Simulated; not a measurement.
Runs of the program on Sb6O. The cell holds a slab with vacuum, 14 atoms: a = 6.320 Å, b = 8.938 Å, c = 23.704 Å, α = 90.00°, β = 90.00°, γ = 90.00°.

```csv
level,cutoff (eV),gap on the mesh (eV),largest force (eV/Å),work function (eV)
PBEsol,420,none,1.37,5.23
LDA,420,none,0.79,5.47
revPBE,420,none,(a),5.08
RPBE,420,none,(b),5.08
r2SCAN,500,none,(c),5.35
BLYP,420,none,2.75,5.02
```

Alike in all rows: task projected density of states; potentials or basis built-in PAW; no spin polarisation; cell O2 (upright) over a hollow site of the (1 1 0) slab of Sb, cut from the database cell, not relaxed; k mesh 4 × 3 × 1; smearing fermi-dirac 0.05 eV.

Question: Estimate the missing entries.

Answer: (a) 2.40; (b) 2.52; (c) 1.50.

Caveats: the PAW data sets come from PBE, with cores solved anew for the run's functional, which leaves a small shift of forces and pressure.

A k mesh can miss the band edges, and the runs leave out spin-orbit coupling on Sb.

A gap of «none» marks a metal or a gap under the smearing width.

Runs at the PBE level aren't shown here.

Timing: 6 timed runs behind this (inputs of 14 atoms) needed 1.9 to 3.5 min of wall time each (median 2 min), on 4 threads of Arm Neoverse V2. The hosts were shared with other jobs. The program was a development build.
